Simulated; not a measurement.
A 6-atom cell of BaHI started from a crystallographic database with hydrogen sites as listed, relaxed with r2SCAN in a PAW code. It is tetragonal, P4/nmm (No. 129); conventional cell a = 4.740 Å, c = 7.824 Å, 29.29 Å³ an atom. Around Ba lie 4 H at 2.73 Å and 6 I at 3.60–4.00 Å; around H lie 4 Ba at 2.73 Å and 4 I at 3.56 Å; around I lie 4 H at 3.56 Å and 6 Ba at 3.60–4.00 Å.

The axes x, y and z are those of this cell:
```xyz
6
Lattice="4.7398 0.0000 0.0000 0.0000 4.7398 0.0000 0.0000 0.0000 7.8236" Properties=species:S:1:pos:R:3 pbc="T T T"
Ba    0.0000    2.3699    1.3466
Ba    2.3699    0.0000    6.4770
H     0.0000    0.0000    0.0000
H     2.3699    2.3699    0.0000
I     0.0000    2.3699    5.1664
I     2.3699    0.0000    2.6572
```

Unstrained: PBE gives a direct gap of 2.775 eV at Z. r2SCAN gives a direct gap of 3.185 eV at Z. HSE06 gives a direct gap of 3.663 eV at Z. Meshes: PBE 6×6×4, r2SCAN 6×6×4, HSE06 4×4×2. Strains are changes of length per length. After each strain the atoms were relaxed again with r2SCAN in this cell and within any symmetry left, so distortions that break it or need a larger cell weren't tested; points keep the names that they have in the unstrained zone. No spin polarisation and no zero-point or thermal motion.

Problem. Apply isotropic -2.74 % on every length. How far does the gap move, against the unstrained cell?

Solution. PBE: the gap goes from 2.775 to 2.519 eV (-0.255 eV). r2SCAN: the gap goes from 3.185 to 2.930 eV (-0.256 eV). HSE06: the gap goes from 3.663 to 3.393 eV (-0.270 eV). The r2SCAN energy rises by 18.7 meV an atom.

Problem. Apply uniaxial -1.17 % along z, other directions held. How far does the gap move, against the unstrained cell?

Solution. PBE: the gap goes from 2.775 to 2.756 eV (-0.019 eV). r2SCAN: the gap goes from 3.185 to 3.164 eV (-0.021 eV). HSE06: the gap goes from 3.663 to 3.641 eV (-0.022 eV). The r2SCAN energy rises by 0.3 meV an atom.

Problem. Estimate what isotropic -2.37 % on every length does to the gap.

Solution. PBE: the gap goes from 2.775 to 2.557 eV (-0.218 eV). r2SCAN: the gap goes from 3.185 to 2.967 eV (-0.218 eV). HSE06: the gap goes from 3.663 to 3.433 eV (-0.230 eV). The r2SCAN energy rises by 13.8 meV an atom.

Spin-orbit coupling is left out, which matters wherever the heavy atoms make up the band edges.

The meshes of the hybrids are coarse, so their gaps aren't converged to the digits shown.

Wall time of the runs with 6 atoms in the input: PBE single point (4 runs), 4 to 4.3 s each; r2SCAN single point (4 runs), 8.4 to 8.7 s each; HSE06 single point (4 runs), 60 to 69 s each. They ran on 4 threads of Arm Neoverse V1. Launch command: `dft run input.yaml --threads 4 --pin off --max-ram 4608MiB --backend cpu --events-out ev --progress --plain --runs-dir out`. This isn't a like-for-like benchmark. The hosts were shared, and the program was a development build.
